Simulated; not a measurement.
Magnetic orders of Mn3ZnN

All numbers below come from DFT PBE, scalar-relativistic, plane waves, PAW.

```yaml
crystal:
  lattice:
    - [3.90200, 0.00000, 0.00000]
    - [0.00000, 3.90200, 0.00000]
    - [0.00000, 0.00000, 3.90200]
  atoms:
    - { symbol: Mn, position: [0.00000, 0.50000, 0.50000] }
    - { symbol: Mn, position: [0.50000, 0.00000, 0.50000] }
    - { symbol: Mn, position: [0.50000, 0.50000, 0.00000] }
    - { symbol: Zn, position: [0.00000, 0.00000, 0.00000] }
    - { symbol: N, position: [0.50000, 0.50000, 0.50000] }
```

The plane-wave cutoff is 420 eV, the Γ-centred k-mesh is 10×10×10 and the occupation rule is Gaussian smearing, 0.1 eV. The list of starting moments (μB, in atom order) is 4 4 4 0 0 and the check for lower electronic states after the SCF is off.

Each order was relaxed in cell and atoms. Site moments are spin moments in atom-centred spheres that scale with the neighbour distance. The states are those that the runs reached from these starts; a lower one can exist. No antiferromagnetic start is among these.

Problem. Starts tried: no spin; ferromagnetic. Which state comes out lowest, and what are the moments?

Solution. The lowest state is ferromagnetic, reached from the start “ferromagnetic”, with site moments (μB) Mn +1.21 (×3), N -0.10.

```tsv
start	ends	energy above lowest (meV/atom)	site moments (μB)	gap on mesh (eV)	volume (Å³/atom)
no spin	non-magnetic	88.6	none over 0.05	metal	10.54
ferromagnetic	ferromagnetic	0.00	Mn +1.21 (×3), N -0.10	metal	10.78
```

Run times: of two timed runs behind this (PBE cell relaxation; inputs of 5 atoms), the shorter took 22 s of wall time and the longer 84 s, on 2 threads (processor not recorded). The program was a development build.
